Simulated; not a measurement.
MgSe: stable or not

It was relaxed at this level from a Materials Project cell.

Computed with DFT PBE, scalar-relativistic, plane waves, PAW. Plane waves to 420 eV, a 6×6×4 mesh through Γ for the 4-atom cell and 0.02 eV Gaussian smearing; no spin polarisation.

```yaml
crystal:
  lattice:
    - [4.25565, 0.00000, 0.00000]
    - [-2.12783, 3.68550, 0.00000]
    - [0.00000, 0.00000, 6.86488]
  atoms:
    - { symbol: Mg, position: [0.66667, 0.33333, 0.49810] }
    - { symbol: Mg, position: [0.33333, 0.66667, 0.99810] }
    - { symbol: Se, position: [0.66667, 0.33333, 0.87690] }
    - { symbol: Se, position: [0.33333, 0.66667, 0.37690] }
```

Formation energies are uncorrected and refer to the elements' standard structures at the same level.

Question: These tests were run: energy against the elements; phonons on a 2×2×1 q mesh; elastic tensor. What do they show?

Answer:

| test | result |
| --- | --- |
| energy against the elements | −1.261 eV/atom |
| phonons on a 2×2×1 q mesh | no imaginary mode on the mesh |
| elastic tensor | least eigenvalue 15 GPa |

It fails none of these tests. Competing phases weren't compared here.

The reference form of Se is held partly by dispersion forces, which this level lacks. The run for the phonons used a 6×6×4 k mesh. The run for the elastic tensor used a 6×6×4 k mesh.

Wall times, where recorded: PBE single point (4 atoms), 3 s; PBE cell relaxation (4 atoms), 11 s; PBE phonon run, 3.3 min; PBE elastic-constant run (4 atoms), 3.6 min. They ran on one thread of AMD EPYC 9B14 (Zen 4). The times give a sense of scale, and aren't a controlled comparison. The hosts were shared, so the times are rough. The program was a development build.
